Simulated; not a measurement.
Input and command of a plane-wave DFT calculation:

```yaml
crystal:
  lattice:
    - [3.254, 0.0, 0.0]
    - [0.0, 3.254, 0.0]
    - [0.0, 0.0, 3.254]
  atoms:
    - { symbol: Ti, position: [0.5, 0.5, 0.5] }
    - { symbol: Au, position: [0.0, 0.0, 0.0] }
basis: {}
kpoints:
  mp_grid: { grid: [8, 8, 8] }
hamiltonian:
  xc: pbe
  pseudopotentials: { kind: paw, source: dft }
scf:
  occupations: { method: methfessel_paxton, width: 0.16 }
output:
  forces: true
  stress: true
  eigenvalues: true
  dos: { method: smearing }
```

```bash
dft run input.yaml --threads 1 --pin off --max-ram 1331MiB --backend cpu --events-out ev --progress --plain --runs-dir out
```

Processor: Arm Neoverse N1, 1 thread, on a host shared with other jobs.

Task: How long does it run, and how much memory does it take?

Result: About 7.3 s on 1 thread of Arm Neoverse N1, on a shared host, peak memory 0.33 GiB. It solves 20 bands at 35 k points (the mesh reduced by the symmetry that the task leaves, which can be less than the crystal's) with about 1575 plane waves, in 9 SCF iterations.
